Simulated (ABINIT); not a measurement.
# ZrH2 (Fm-3m) in ABINIT: equation of state

How stiff is ZrH2 in PBE, and what volume does it want? The cell is scaled to several volumes.

All numbers are computed with ABINIT 10.8.3 (patched build); they aren't measurements. Logs are shortened: lines on timing, memory, paths and dates and some standing lists are left out, and cuts for length are marked. The log counts tension as positive stress, the text compression.

## 1. The crystal as given

The structure is cubic, space group Fm-3m (No. 225). The conventional cell has a = 4.818 Å, b = 4.818 Å, c = 4.818 Å, α = 90.00°, β = 90.00°, γ = 90.00°. Zr (site symmetry m-3m) is surrounded by 8 H at 2.09 Å. H (site symmetry -43m) is surrounded by 4 Zr at 2.09 Å.

The cell is a database's computed one.

## 2. Equation of state, PBE

Contents of run.abi:

```
ndtset 7
getwfk -1
scalecart1 3*0.9795861087
scalecart2 3*0.9864848297
scalecart3 3*0.9932883884
scalecart4 3*1.0000000000
scalecart5 3*1.0066227096
scalecart6 3*1.0131594038
scalecart7 3*1.0196128224

pp_dirpath "./"
pseudos "Zr.GGA_PBE-JTH.xml, H.GGA_PBE-JTH.xml"

acell 3*1.0 Angstrom
rprim
     0.0000000000     2.4092250000     2.4092250000
     2.4092250000     0.0000000000     2.4092250000
     2.4092250000     2.4092250000     0.0000000000
ntypat 2
znucl 40 1
natom 3
typat 1 2 2
xred
     0.0000000000     0.0000000000     0.0000000000
     0.2500000000     0.2500000000     0.2500000000
     0.7500000000     0.7500000000     0.7500000000

ecut 680.284656 eV
pawecutdg 47.0

kptopt 1
ngkpt 10 10 10
nshiftk 1
shiftk 0.0 0.0 0.0

ixc 11

nband 11
occopt 3
tsmear 0.05 eV

nstep 100
tolvrs 1.0e-9

iomode 3
prtwf 1
prtden 0
prteig 0
prtebands 0
```

Potentials or basis: JTH PAW PBE v2.0.

Command:

```sh
$ abinit run.abi > log 2>&1
```

run.abo:

```text
.Version 10.8.3 of ABINIT
 DATASET    1 : space group Fm -3 m (#225); Bravais cF (face-center cubic)
================================================================================
 Values of the parameters that define the memory need for DATASET  1.
     intxc =       0    ionmov =       0      iscf =      17    lmnmax =      18
     lnmax =       6     mgfft =      30  mpssoang =       3    mqgrid =    3001
     natom =       3  nloc_mem =       2    nspden =       1   nspinor =       1
    nsppol =       1      nsym =      48    n1xccc =       1    ntypat =       2
    occopt =       3   xclevel =       2
       mpw =        1073          nfft =       27000          nkpt =          47
 PAW method is used; the additional fine FFT grid is defined by:
   mgfftf=        40    nfftf =     64000
================================================================================
================================================================================
[... 71 lines left out ...]
 DATASET    7 : space group Fm -3 m (#225); Bravais cF (face-center cubic)
================================================================================
 Values of the parameters that define the memory need for DATASET  7.
     intxc =       0    ionmov =       0      iscf =      17    lmnmax =      18
     lnmax =       6     mgfft =      30  mpssoang =       3    mqgrid =    3001
     natom =       3  nloc_mem =       2    nspden =       1   nspinor =       1
    nsppol =       1      nsym =      48    n1xccc =       1    ntypat =       2
    occopt =       3   xclevel =       2
       mpw =        1219          nfft =       27000          nkpt =          47
 PAW method is used; the additional fine FFT grid is defined by:
   mgfftf=        45    nfftf =     91125
================================================================================
================================================================================

--------------------------------------------------------------------------------
------------- Echo of variables that govern the present computation ------------
--------------------------------------------------------------------------------
 -outvars: echo values of preprocessed input variables --------
            acell      1.8897261259E+00  1.8897261259E+00  1.8897261259E+00 Bohr
              amu      9.12240000E+01  1.00794000E+00
             ecut      2.50000000E+01 Hartree
           getwfk          -1
              ixc          11
           jdtset        1    2    3    4    5    6    7
         kptrlatt       10    0    0      0   10    0      0    0   10
          kptrlen1     6.30715994E+01
          kptrlen2     6.35157802E+01
          kptrlen3     6.39538339E+01
          kptrlen4     6.43859675E+01
          kptrlen5     6.48123771E+01
          kptrlen6     6.52332485E+01
          kptrlen7     6.56487581E+01
            natom           3
            nband          11
           ndtset           7
            ngfft          30      30      30
          ngfftdg1         40      40      40
          ngfftdg2         40      40      40
          ngfftdg3         40      40      40
          ngfftdg4         40      40      40
          ngfftdg5         45      45      45
          ngfftdg6         45      45      45
          ngfftdg7         45      45      45
             nkpt          47
            nstep         100
             nsym          48
           ntypat           2
           occopt           3
        pawecutdg      4.70000000E+01 Hartree
         pawxcdev           0
           prtden           0
        prtebands           0
           prteig           0
            rprim1     0.0000000000E+00  2.3600433427E+00  2.3600433427E+00
                       2.3600433427E+00  0.0000000000E+00  2.3600433427E+00
                       2.3600433427E+00  2.3600433427E+00  0.0000000000E+00
            rprim2     0.0000000000E+00  2.3766639138E+00  2.3766639138E+00
                       2.3766639138E+00  0.0000000000E+00  2.3766639138E+00
                       2.3766639138E+00  2.3766639138E+00  0.0000000000E+00
            rprim3     0.0000000000E+00  2.3930552175E+00  2.3930552175E+00
                       2.3930552175E+00  0.0000000000E+00  2.3930552175E+00
                       2.3930552175E+00  2.3930552175E+00  0.0000000000E+00
            rprim4     0.0000000000E+00  2.4092250000E+00  2.4092250000E+00
                       2.4092250000E+00  0.0000000000E+00  2.4092250000E+00
                       2.4092250000E+00  2.4092250000E+00  0.0000000000E+00
            rprim5     0.0000000000E+00  2.4251805975E+00  2.4251805975E+00
                       2.4251805975E+00  0.0000000000E+00  2.4251805975E+00
                       2.4251805975E+00  2.4251805975E+00  0.0000000000E+00
            rprim6     0.0000000000E+00  2.4409289646E+00  2.4409289646E+00
                       2.4409289646E+00  0.0000000000E+00  2.4409289646E+00
                       2.4409289646E+00  2.4409289646E+00  0.0000000000E+00
            rprim7     0.0000000000E+00  2.4564767020E+00  2.4564767020E+00
                       2.4564767020E+00  0.0000000000E+00  2.4564767020E+00
                       2.4564767020E+00  2.4564767020E+00  0.0000000000E+00
          spgroup         225
           tolvrs      1.00000000E-09
           tsmear      1.83746611E-03 Hartree
            typat      1  2  2
           useylm           1
           xangst1     0.0000000000E+00  0.0000000000E+00  0.0000000000E+00
                       1.1800216714E+00  1.1800216714E+00  1.1800216714E+00
                       3.5400650141E+00  3.5400650141E+00  3.5400650141E+00
           xangst2     0.0000000000E+00  0.0000000000E+00  0.0000000000E+00
                       1.1883319569E+00  1.1883319569E+00  1.1883319569E+00
                       3.5649958708E+00  3.5649958708E+00  3.5649958708E+00
           xangst3     0.0000000000E+00  0.0000000000E+00  0.0000000000E+00
                       1.1965276088E+00  1.1965276088E+00  1.1965276088E+00
                       3.5895828263E+00  3.5895828263E+00  3.5895828263E+00
           xangst4     0.0000000000E+00  0.0000000000E+00  0.0000000000E+00
                       1.2046125000E+00  1.2046125000E+00  1.2046125000E+00
                       3.6138375000E+00  3.6138375000E+00  3.6138375000E+00
           xangst5     0.0000000000E+00  0.0000000000E+00  0.0000000000E+00
                       1.2125902988E+00  1.2125902988E+00  1.2125902988E+00
                       3.6377708963E+00  3.6377708963E+00  3.6377708963E+00
           xangst6     0.0000000000E+00  0.0000000000E+00  0.0000000000E+00
                       1.2204644823E+00  1.2204644823E+00  1.2204644823E+00
[... 10 lines left out ...]
            xcart3     0.0000000000E+00  0.0000000000E+00  0.0000000000E+00
                       2.2611094827E+00  2.2611094827E+00  2.2611094827E+00
                       6.7833284480E+00  6.7833284480E+00  6.7833284480E+00
            xcart4     0.0000000000E+00  0.0000000000E+00  0.0000000000E+00
                       2.2763877128E+00  2.2763877128E+00  2.2763877128E+00
                       6.8291631385E+00  6.8291631385E+00  6.8291631385E+00
            xcart5     0.0000000000E+00  0.0000000000E+00  0.0000000000E+00
                       2.2914635676E+00  2.2914635676E+00  2.2914635676E+00
                       6.8743907028E+00  6.8743907028E+00  6.8743907028E+00
            xcart6     0.0000000000E+00  0.0000000000E+00  0.0000000000E+00
                       2.3063436180E+00  2.3063436180E+00  2.3063436180E+00
                       6.9190308539E+00  6.9190308539E+00  6.9190308539E+00
            xcart7     0.0000000000E+00  0.0000000000E+00  0.0000000000E+00
                       2.3210341008E+00  2.3210341008E+00  2.3210341008E+00
                       6.9631023023E+00  6.9631023023E+00  6.9631023023E+00
             xred      0.0000000000E+00  0.0000000000E+00  0.0000000000E+00
                       2.5000000000E-01  2.5000000000E-01  2.5000000000E-01
                       7.5000000000E-01  7.5000000000E-01  7.5000000000E-01
            znucl       40.00000    1.00000

================================================================================

 chkinp: Checking input parameters for consistency, jdtset=   1.

 chkinp: Checking input parameters for consistency, jdtset=   2.
[... 40 lines left out ...]
 getcut: wavevector=  0.0000  0.0000  0.0000  ngfft=  40  40  40
         ecut(hartree)=     47.000   => boxcut(ratio)=   2.05500

--- Pseudopotential description ------------------------------------------------
- pspini: atom type   1  psp file is ./Zr.GGA_PBE-JTH.xml
 Pseudopotential format is: paw10
 basis_size (lnmax)=  6 (lmn_size= 18), orbitals=   0   0   1   1   2   2
 Spheres core radius: rc_sph= 2.22030268
 Shapefunction is BESSEL type: shapef(r,l)=aa(1,l)*jl(q(1,l)*r)+aa(2,l)*jl(q(2,l)*r)
 Radius for shape functions =  2.22030268
 Compensation charge density is not taken into account in XC energy/potential

- pspini: atom type   2  psp file is ./H.GGA_PBE-JTH.xml
 Pseudopotential format is: paw10
 basis_size (lnmax)=  3 (lmn_size=  5), orbitals=   0   0   1
 Spheres core radius: rc_sph= 0.99495033
 Shapefunction is SIN type: shapef(r)=[sin(pi*r/rshp)/(pi*r/rshp)]**2
 Radius for shape functions =  0.79672474
 Compensation charge density is not taken into account in XC energy/potential

   2.26765312E+02                                ecore*ucvol(ha*bohr**3)
--------------------------------------------------------------------------------

[... 1297 lines left out ...]
-Cartesian components of stress tensor (GPa)         [Pressure= -7.7134E+00 GPa]
- sigma(1 1)=  7.71336669E+00  sigma(3 2)=  0.00000000E+00
- sigma(2 2)=  7.71336669E+00  sigma(3 1)=  0.00000000E+00
- sigma(3 3)=  7.71336669E+00  sigma(2 1)=  0.00000000E+00

== END DATASET(S) ==============================================================
================================================================================

 -outvars: echo values of variables after computation  --------
            acell      1.8897261259E+00  1.8897261259E+00  1.8897261259E+00 Bohr
           etotal1    -4.8738629812E+01
           etotal2    -4.8739466526E+01
           etotal3    -4.8739895063E+01
           etotal4    -4.8739955331E+01
           etotal5    -4.8739681081E+01
           etotal6    -4.8739105813E+01
           etotal7    -4.8738257247E+01
            fcart1    -0.0000000000E+00 -0.0000000000E+00 -0.0000000000E+00
                      -0.0000000000E+00 -0.0000000000E+00 -0.0000000000E+00
                      -0.0000000000E+00 -0.0000000000E+00 -0.0000000000E+00
            fcart2    -0.0000000000E+00 -0.0000000000E+00 -0.0000000000E+00
                      -0.0000000000E+00 -0.0000000000E+00 -0.0000000000E+00
                      -0.0000000000E+00 -0.0000000000E+00 -0.0000000000E+00
            fcart3    -0.0000000000E+00 -0.0000000000E+00 -0.0000000000E+00
                      -0.0000000000E+00 -0.0000000000E+00 -0.0000000000E+00
                      -0.0000000000E+00 -0.0000000000E+00 -0.0000000000E+00
            fcart4    -0.0000000000E+00 -0.0000000000E+00 -0.0000000000E+00
[... 52 lines left out ...]
           xangst3     0.0000000000E+00  0.0000000000E+00  0.0000000000E+00
                       1.1965276088E+00  1.1965276088E+00  1.1965276088E+00
                       3.5895828263E+00  3.5895828263E+00  3.5895828263E+00
           xangst4     0.0000000000E+00  0.0000000000E+00  0.0000000000E+00
                       1.2046125000E+00  1.2046125000E+00  1.2046125000E+00
                       3.6138375000E+00  3.6138375000E+00  3.6138375000E+00
           xangst5     0.0000000000E+00  0.0000000000E+00  0.0000000000E+00
                       1.2125902988E+00  1.2125902988E+00  1.2125902988E+00
                       3.6377708963E+00  3.6377708963E+00  3.6377708963E+00
           xangst6     0.0000000000E+00  0.0000000000E+00  0.0000000000E+00
                       1.2204644823E+00  1.2204644823E+00  1.2204644823E+00
                       3.6613934469E+00  3.6613934469E+00  3.6613934469E+00
           xangst7     0.0000000000E+00  0.0000000000E+00  0.0000000000E+00
                       1.2282383510E+00  1.2282383510E+00  1.2282383510E+00
                       3.6847150531E+00  3.6847150531E+00  3.6847150531E+00
             xred      0.0000000000E+00  0.0000000000E+00  0.0000000000E+00
                       2.5000000000E-01  2.5000000000E-01  2.5000000000E-01
                       7.5000000000E-01  7.5000000000E-01  7.5000000000E-01
 Calculation completed.
```

It took 92 s on 1 thread of Arm Neoverse V2, shared host; peak memory 0.16 GiB.

What came out:

```yaml
Equilibrium_volume: 9.26 Å³/atom
Bulk_modulus: 133 GPa
Pressure_derivative_of_the_bulk_modulus: 4.0
```

Energy against volume, from the lowest point:
| volume (Å³/atom) | energy (meV/atom) |
| --- | --- |
| 8.763 | 12.02 |
| 8.950 | 4.43 |
| 9.136 | 0.55 |
| 9.323 | 0.00 |
| 9.509 | 2.49 |
| 9.696 | 7.71 |
| 9.882 | 15.40 |

Caveat: pressures at fixed basis lie under the slope of the energies.
